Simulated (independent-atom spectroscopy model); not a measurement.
## AlMo₄S₈: photoelectron survey

Material: AlMo₄S₈, density 4.829 g/cm³ (from a cell in the Crystallography Open Database). Simulated without chemical shifts from Dirac-Slater cross sections, dipole angular factors and TPP-2M paths; analyser transmission is flat. The TPP-2M gap parameter is set to 0, which shortens the paths if the solid is an insulator. At this photon energy non-dipole terms are ignored and TPP-2M is extrapolated. Listed are full shells bound by more than 14 eV, with kinetic energy above 150 eV and area above 1 % of the strongest (a doublet is listed only if both partners pass the cuts on binding and kinetic energy, and then whole if its stronger partner passes 1 %); Auger lines and the 2s levels of N, O and F are left out, and shallow levels are bands in real solids.

Conditions: photon energy 2984.3 eV, 45° between source and analyser.

```tsv
binding energy (eV)	assignment	relative intensity
35.5	Mo 4p3/2	6.8
37.6	Mo 4p1/2	3.7
63.2	Mo 4s	4.1
117.8	Al 2s	1.2
162.5	S 2p3/2	9.0
163.6	S 2p1/2	4.6
227.9	Mo 3d5/2	21.7
230.9	S 2s	18.9
231.1	Mo 3d3/2	15.1
394.0	Mo 3p3/2	43.3
411.6	Mo 3p1/2	23.1
506.3	Mo 3s	20.6
1559.0	Al 1s	11.9
2472.0	S 1s	87.8
2520.0	Mo 2p3/2	100.0
2625.0	Mo 2p1/2	45.2
```
